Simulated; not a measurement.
**Ta₂H at several levels of theory**

One geometry, relaxed with PBE, and single points on it; plane waves with PAW potentials, scalar-relativistic unless the row names spin-orbit coupling. No spin polarisation. Meshes are on the primitive cell of 3 atoms. Gaps are the least over mesh and band path; pressure is positive in compression. Smearing is Gaussian, 0.10 eV.

```
Ta H
1.0
     1.71176   -2.38552    0.00000
     1.71176    2.38552    0.00000
     0.00000    0.00000    4.79824
Ta H
2 1
Direct
  0.00000 0.50000 0.26432
  0.50000 0.00000 0.73568
  0.00000 0.00000 0.00000
```

| level | cutoff (eV) | k mesh | gap (eV) | pressure (GPa) | rough cost with bands (core-min) |
| --- | --- | --- | --- | --- | --- |
| PBE | 420 | 16×16×10 | 0 | 0.0 | 2.4 |

Problem. What do r2SCAN, PBE with spin-orbit coupling, LDA give on the same cell?

Solution.
```
                       level cutoff (eV) k mesh gap (eV) pressure (GPa) rough cost with bands (core-min)
                      r2SCAN          500  16×16×10         0            -2.8                                 5
PBE with spin-orbit coupling          420  16×16×10         0            -0.1                                 4
                         LDA          420  16×16×10         0           -10.7                               2.4
```

Spin-orbit coupling is left out except in a row that names it, which matters for the bands of heavy elements.

Hardware for the timed runs behind this: one thread of Arm Neoverse V1. The hosts were shared with other jobs. The program was a development build.
